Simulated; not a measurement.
**LaTe: equation of state with PBE**

Crystal: LaTe.

```xyz
2
Lattice="0.0000 3.2180 3.2180 3.2180 0.0000 3.2180 3.2180 3.2180 0.0000" Properties=species:S:1:pos:R:3 pbc="T T T"
La    0.0000    0.0000    0.0000
Te    3.2180    3.2180    3.2180
```

```
Program             : unnamed code
Task                : equation of state
Functional          : PBE
Potentials or basis : all-electron LAPW, scalar-relativistic
Basis error allowed : 0.0005 eV/atom
k mesh              : 7 × 7 × 7
Occupations         : fermi-dirac, width 0.05 eV
Spin                : no spin polarisation
```

- Equilibrium volume: 34.16 Å³/atom
- Bulk modulus: 55 GPa
- Pressure derivative of the bulk modulus: 4.5

Energy against volume, from the lowest point:
```csv
volume (Å³/atom),energy (meV/atom)
31.325,46.93
31.991,26.37
32.658,12.11
33.324,3.51
33.991,0.00
34.657,1.05
35.324,6.19
```

All runs of the series together: 41 s on 2 threads of Intel(R) Xeon(R) Platinum 8259CL CPU @ 2.50GHz (Skylake/Cascade Lake), with other jobs on the host.

Spin-orbit coupling is left out, which matters for the levels of La, Te. PBE usually gives volumes a little too large and moduli too small.
